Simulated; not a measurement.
Runs of the program on BeS. The structure is cubic, space group F-43m (No. 216). The conventional cell has a = 4.850 Å, b = 4.850 Å, c = 4.850 Å, α = 90.00°, β = 90.00°, γ = 90.00°. Around S (site symmetry -43m) lie 4 Be at 2.10 Å. Be (site symmetry -43m) has 4 S at 2.10 Å as nearest neighbours.

```tsv
task	level	cell	k mesh	cutoff (eV)	smearing	basis error allowed	gap on the mesh (eV)	pressure (GPa)	relaxed volume (Å³/atom)
single point	RPBE	as given	9 × 9 × 9	224	gaussian 0.02 eV	0.001 eV/atom	3.32	3.9	-
phonons	revPBE+D4	as given	7 × 7 × 7	241	gaussian 0.01 eV	0.001 eV/atom	3.35	-	-
relaxation of cell and atoms	PBE+D4	relaxed from: cell strained at random at fixed volume	9 × 9 × 9	-	gaussian 0.05 eV	0.001 eV/atom	3.17	0.0	14.06
single point	PBE	as given	6 × 6 × 6	192	fermi-dirac 0.06 eV	0.003 eV/atom	(b)	1.6	-
relaxation of cell and atoms	RPBE	relaxed from: cell strained at random at fixed volume	10 × 9 × 9	-	tetrahedron	0.001 eV/atom	(c)	0.0	(a)
```

Alike in all rows: potentials or basis all-electron LAPW, scalar-relativistic; no spin polarisation.

Problem. Fill in the values left out.

Solution. (a) 14.86; (b) 3.11; (c) 3.41.

Caveats: an odd mesh through Γ misses points on the zone boundary, where band edges often lie (some runs); with tetrahedron occupations forces and stress needn't match the slope of the energy (some runs).

Wall times: PBE single point (2 atoms), 3.4 s; RPBE single point (2 atoms), 5.9 s; revPBE+D4 phonon run, 20 s; PBE+D4 cell relaxation (2 atoms), 2 min; RPBE cell relaxation (2 atoms), 2.5 min. They ran on one thread of Intel Xeon at 2.7 GHz. The times give a sense of scale, and aren't a controlled comparison. The hosts were shared with other jobs. The program was a development build.
